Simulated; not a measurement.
Crystal: NiO2.

```xyz
3
Lattice="2.7988 0.0000 0.0000 -1.3994 2.4238 0.0000 0.0000 0.0000 4.6183" Properties=species:S:1:pos:R:3 pbc="T T T"
Ni    0.0000    0.0000    2.3091
O     0.0000    1.6159    1.3576
O     1.3994    0.8079    3.2607
```

The cell comes from a database or a generator and needn't be the stable form of this composition.

Program: an electronic-structure code. Alike in all runs: potentials or basis built-in PAW; spin collinear, ferromagnetic start; cell as given; k mesh 11 × 11 × 6; cutoff (eV) 420.

Q: Order these runs on this cell by their pressure, lowest first.
A. level PBE; smearing gaussian 0.03 eV
B. level PBEsol; smearing fermi-dirac 0.05 eV; points for each segment of the path 14
C. level revPBE; smearing fermi-dirac 0.05 eV; points for each segment of the path 14

A: B (-4.6 GPa), A (2.9 GPa), C (6.7 GPa).

Caveats: the starting moments weren't kept; the PAW data sets come from PBE, with cores solved anew for the run's functional, which leaves a small shift of forces and pressure (some runs).

Wall-clock times with 3 atoms in the input: PBE single point, 20 s; revPBE band structure, 29 s; PBEsol band structure, 30 s. They ran on 2 threads of Intel Xeon at 2.5 GHz (Skylake/Cascade Lake). Each time covers all that its run computed. The hosts were shared, and the program was a development build.
